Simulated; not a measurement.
Runs of the program on CdF2. It takes space group Fm-3m (No. 225, cubic). Conventional cell: a = 5.388 Å, b = 5.388 Å, c = 5.388 Å, α = 90.00°, β = 90.00°, γ = 90.00°. Cd (site symmetry m-3m) has 8 F at 2.33 Å as nearest neighbours. F (site symmetry -43m) has 4 Cd at 2.33 Å as nearest neighbours.

```tsv
task	level	cutoff (eV)	basis error allowed	gap on the mesh (eV)	pressure (GPa)
band structure	r2SCAN	293	0.002 eV/atom	3.83	0.0
single point	PBE	317	0.001 eV/atom	3.12	5.4
band structure	LDA	292	0.002 eV/atom	(b)	(a)
band structure	PBEsol	293	0.002 eV/atom	2.96	-0.2
band structure	PBE	293	0.002 eV/atom	3.12	5.4
```

Alike in all rows: potentials or basis all-electron LAPW, scalar-relativistic; no spin polarisation; cell as given; k mesh 9 × 9 × 9; smearing fermi-dirac 0.05 eV.

Problem. Estimate the missing entries.

Solution. (a) -5.7; (b) 2.82.

Caveats: an odd mesh through Γ misses points on the zone boundary, where band edges often lie (some runs).

A k mesh can miss the band edges, and the runs leave out spin-orbit coupling on Cd.

Not every run made on this cell is shown here.

Cost: 5 timed runs behind this (inputs of 3 atoms) took 5.7 to 9.7 s of wall time each (median 8.6 s), on 2 threads of Arm Neoverse V2 or Intel Xeon Platinum 8488C (Sapphire Rapids). Of these: PBE single point, 5.7 s; PBE band structure, 9.7 s. Each time covers all that its run computed. The hosts were shared with other jobs. The program was a development build.
